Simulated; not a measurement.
Crystal: LaSe.

```xyz
2
Lattice="0.0000 3.0300 3.0300 3.0300 0.0000 3.0300 3.0300 3.0300 0.0000" Properties=species:S:1:pos:R:3 pbc="T T T"
La    0.0000    0.0000    0.0000
Se    3.0300    3.0300    3.0300
```

```yaml
Program: an electronic-structure code
Task: relaxation of cell and atoms
Functional: PBEsol
Dispersion: D3(BJ)
Potentials_or_basis: all-electron LAPW, scalar-relativistic
Basis_error_allowed: 0.001 eV/atom
k_mesh: 8 × 8 × 8
Occupations: fermi-dirac, width 0.05 eV
Spin: no spin polarisation
```

At the start: volume 27.82 Å³/atom.

Task: Where does the relaxation end?

Result: Over 5 steps the energy falls by 20.5 meV/atom and the volume is 26.31 Å³/atom (-5.4 %); space group Fm-3m (No. 225, to 0.05 Å).

The path:
```tsv
step	energy change (eV)	largest force (eV/Å)	volume (Å³)
1	0.0000	0.0000	55.64
2	-0.0405	0.0000	52.95
3	-0.0410	0.0000	52.59
4	-0.0410	0.0000	52.63
5	-0.0410	0.0000	52.63
```

Final structure:
```yaml
crystal:
  lattice:
    - [0.00000, 2.97435, 2.97435]
    - [2.97435, 0.00000, 2.97435]
    - [2.97435, 2.97435, 0.00000]
  atoms:
    - { symbol: La, position: [0.00000, 0.00000, 0.00000] }
    - { symbol: Se, position: [0.50000, 0.50000, 0.50000] }
```

Run time: the PBEsol+D3(BJ) cell relaxation behind this (2 atoms in its input) took 17 s on 2 threads of Arm Neoverse V1, with a peak memory of 0.3 GiB. Command: `dft run input.yaml --threads 2 --pin off --max-ram 6144MiB --backend cpu --events-out ev --progress --plain --runs-dir out`. The host was shared, and the program was a development build.
